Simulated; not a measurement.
## Equilibrium volume of ZrS by functional

```cif
data_structure
_symmetry_space_group_name_H-M 'Fm-3m'
_symmetry_Int_Tables_number 225
_cell_length_a 5.2500
_cell_length_b 5.2500
_cell_length_c 5.2500
_cell_angle_alpha 90.000
_cell_angle_beta 90.000
_cell_angle_gamma 90.000
_cell_volume 144.70
loop_
_atom_site_label
_atom_site_type_symbol
_atom_site_symmetry_multiplicity
_atom_site_Wyckoff_symbol
_atom_site_fract_x
_atom_site_fract_y
_atom_site_fract_z
_atom_site_occupancy
Zr1 Zr 4 a 0.00000 0.00000 0.00000 1
S1 S 4 b 0.50000 0.00000 0.00000 1
```

The runs use the primitive cell with vectors (0.000, 2.625, 2.625), (2.625, 0.000, 2.625), (2.625, 2.625, 0.000) Å, to which the k mesh refers.

The cell is COD entry 9008781, as deposited and not checked against the literature; nothing was relaxed. It differs from other determinations.

All-electron LAPW, scalar-relativistic.

Sampling and basis: a Γ-centred 9×9×9 k mesh, Fermi–Dirac smearing of 0.03 eV, basis error target 0.5 meV/atom, no spin polarisation.

With PBE, a Birch–Murnaghan fit over five volumes gives V0 = 17.86 Å³/atom, B0 = 133.8 GPa and B0′ = 4.51. At the listed cell (18.09 Å³/atom) the functionals give these pressures:

| functional | P (GPa) |
| --- | --- |
| PBE | -1.66 |
| LDA | -9.09 |
| PBEsol | -6.48 |
| r²SCAN | -2.00 |

Q: Taking the stiffness at this cell, B = B0 + B0′P = 126.3 GPa, to hold for all functionals, estimate each one's zero-pressure volume for this shape.

A: Murnaghan's form from the cell, V0 = V (1 − B0′P/B)^(−1/B0′), gives LDA 16.99, PBEsol 17.27, r²SCAN 17.81 Å³/atom, against 17.86 for PBE; in length, LDA -1.6 %, PBEsol -1.1 %, r²SCAN -0.1 % from PBE. Each functional's own stiffness differs, by 20 to 30 % at times, and the shifts of volume are uncertain by as much.

Q: A second PBEsol run at V/V(cell) = 0.96 gives -1.14 GPa. Use both PBEsol points to improve its estimate.

A: The mean modulus over that step is −ΔP/Δln V = 131 GPa. A Murnaghan curve with the same B0′ through both points has B0 = 148 GPa and V0 = 17.23 Å³/atom, which replaces the first estimate of 17.27.

Cost: 9 timed runs behind this (inputs of 2 atoms) needed 5.8 to 15 s of wall time each (median 7.5 s), on one thread of Arm Neoverse V1 (where recorded). Launch command of the longest: `dft run input.yaml --threads 1 --pin off --max-ram 2048MiB --backend cpu --events-out ev --progress --plain --runs-dir out`. Some hosts were shared, and the program was a development build.
